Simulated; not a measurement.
CaPb$_{3}$: enthalpy against pressure

CaPb$_{3}$, Pm-3m, a = 4.914 Å. The structure is a COD entry; whether it is the stable form wasn't checked. The program: r2SCAN, PAW, 500 eV, Γ-centred 10×10×10 mesh on 4 atoms, Gaussian smearing 0.10 eV; no spin polarisation. Cell and atoms are relaxed at each pressure, and no other structure is tried, so the rows at high pressure may lie past a change of phase. y is the enthalpy over the state at zero pressure; there V0 = 29.665 Å³/atom. The pressures are the targets, met within 0.07 GPa.

```tsv
P (GPa)	y (eV/atom)
-2.0	-0.3797
0.0	0.0000
2.0	0.3622
5.0	0.8804
10.0	1.6936
20.0	?
40.0	5.8518
```

Question: Fit y = c1 P + c2 P² + c3 P³ to the other rows, say what c1 and c2 mean, and predict the missing value.

Answer: Least squares on the rows shown. y = 0.18491 P − 0.0017644 P² + 1.9973×10⁻⁵ P³. Since dH/dP = V, c1 is V0: 0.18491 eV/GPa × 160.2 = 29.623 Å³ against 29.665; c2 = −V0/(2B0) gives B0 = 52 GPa, where a Birch–Murnaghan fit to the volumes of the same runs (not shown) gives 42 GPa: a cubic over this range folds the higher terms into c2. Above P = −c2/(3 c3) = 29 GPa the cubic's slope, the volume, would rise with pressure, so the form fails there. At P = 20.0 the fit asked for gives 3.1522 eV/atom. The run gave 3.1870 eV/atom, so the fit is 0.0348 eV/atom too low, 0.56 % of the span of the series, against an rms of 0.0017 eV/atom on the fitted rows. With a term in P⁴ added, a fit to the same known rows predicts 3.2195 eV/atom, which misses by about as much or more on the other side: the known rows don't fix the higher terms.

Spin–orbit coupling is left out, which can shift energies with elements as heavy as these.

Timing: 7 of the runs behind this (inputs of 4 atoms) took 79 s to 1.7 min of wall time each (median 88 s), on one thread of Intel Xeon Platinum 8259CL (Skylake/Cascade Lake). Among them: r2SCAN cell relaxation, 91 s. Launch command: `dft run input.yaml --threads 1 --pin off --max-ram 2560MiB --backend cpu --events-out ev --progress --plain --runs-dir out`. The hosts were shared, and the program was a development build.
